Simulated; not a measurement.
**Li3BN2: a ladder of calculations**

Cell of run 1: a Materials Project structure (computed, not necessarily an observed phase), atoms as given.

Space group I4_1/amd:1 (No. 141); a = 6.6323, c = 10.3694 Å.

```csv
site,Wyckoff,site symmetry,x,y,z
Li1,8e,2mm.,0.0000,0.0000,0.6262
Li5,16g,..2,0.2758,0.2758,0.5000
B,8e,2mm.,0.0000,0.0000,0.8530
N,16h,.m.,0.5000,0.7030,0.3484
```

One atom of each set is listed; the run and its k-mesh use a cell of 24 atoms with edges of 6.99, 6.99, 6.99 Å.

Relaxed positions (PBE, cell held):

Li1 (0.0000, 0.0000, 0.6255)
Li5 (0.2756, 0.2756, 0.5000)
B (0.0000, 0.0000, 0.8530)
N (0.5000, 0.7033, 0.3484)

All runs are DFT with the program (plane waves and PAW, scalar-relativistic unless spin–orbit coupling is named, Γ-centred meshes, Fermi–Dirac smearing where given) in this cell.

Run 1: PBE, atoms as given; 420 eV, 6×6×6 k-points, smearing 0.02 eV.
Run 2: PBE, atoms relaxed; 420 eV, 6×6×6 k-points, smearing 0.02 eV.
Run 3: r2SCAN, at the relaxed atoms; 500 eV, 6×6×6 k-points, smearing 0.02 eV.

```
run  Li1 V_zz (η)    B V_zz (η)   N V_zz (η)
  1  -0.49 (0.07)  -3.33 (0.02)  1.03 (0.10)
  2             ?             ?            ?
  3  -0.50 (0.06)  -3.50 (0.01)  0.98 (0.15)
```

V_zz in 10²¹ V/m²; 3 of the 4 sets of like atoms are followed.

Q: Estimate the row of run 2.

A: Li1: -0.49 (0.07); B: -3.33 (0.02); N: 1.01 (0.05). It lies nearest to run 1, from whose tensors on these sites it differs by 0.03 at most (largest principal value of the difference, on N). Taken one at a time, the functional (r2SCAN with its higher cutoff) moves the tensors on these sites by up to 0.17 (largest principal value of the change, on B), the positions of the atoms (as given or relaxed) by 0.03 (N). On N V_xx and V_yy change places between runs (or their axes turn by over 50°), so η hides a larger change.

With these PAW files V_zz is typically within 2 to 3 % of all-electron values, but misses above 10 % occur on Li. In run 3 the atoms aren't at the calculated equilibrium (largest force 0.44 eV/Å).

Cost: 3 timed runs behind this (inputs of 24 atoms) took 36 to 72 s of wall time each, on one thread of Arm Neoverse V2. Launch command: `dft run input.yaml --threads 1 --pin off --max-ram 2560MiB --backend cpu --events-out ev --progress --plain --runs-dir out`. The hosts were shared, and the program was a development build.
